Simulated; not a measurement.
BP: the effect of functional

Crystal: BP.

```xyz
4
Lattice="3.1232 0.0000 0.0000 -1.5616 2.7048 0.0000 0.0000 0.0000 5.1821" Properties=species:S:1:pos:R:3 pbc="T T T"
P     0.0000    1.8032    1.9412
P     1.5616    0.9016    4.5322
B     0.0000    1.8032    0.0021
B     1.5616    0.9016    2.5932
```

Measurements of this composition are mostly on another form, of space group No. 216.

The cell isn't the ideal one: volume scaled by 0.94.

Alike in all runs:

* Program: an electronic-structure code
* Task: single point
* Potentials or basis: built-in PAW
* k mesh: 10 × 10 × 5
* Occupations: fermi-dirac, width 0.05 eV
* Spin: no spin polarisation

```tsv
functional	cutoff	gap on the mesh (eV)	pressure (GPa)	largest force (eV/Å)
r2SCAN	500 eV (not typed: the program's choice for these potentials)	1.06	12.4	0.04
LDA	420 eV (not typed: the program's choice for these potentials)	0.80	6.3	0.03
PBEsol	420 eV (not typed: the program's choice for these potentials)	?	?	?
```

Q: What does the run with functional PBEsol give?

A: gap on the mesh 0.75 eV; pressure 10.0 GPa; largest force 0.04 eV/Å.

Caveats: odd divisions of the mesh miss points on the zone boundary, where band edges often lie, so the gap on the mesh can be too wide; the PAW data sets come from PBE, with cores solved anew for the run's functional, which leaves a small shift of forces and pressure.

A k mesh can miss the band edges.

Runs at the PBE level aren't shown here.

Wall times with 4 atoms in the input: LDA single point, 1.5 s; PBEsol single point, 1.7 s; r2SCAN single point, 2.9 s. They ran on one thread of Intel Xeon at 2.3 GHz. Launch command: `dft run input.yaml --threads 1 --pin off --max-ram 3584MiB --backend cpu --events-out ev --progress --plain --runs-dir out`. The times give a sense of scale, and aren't a controlled comparison. The hosts were shared, and the program was a development build.
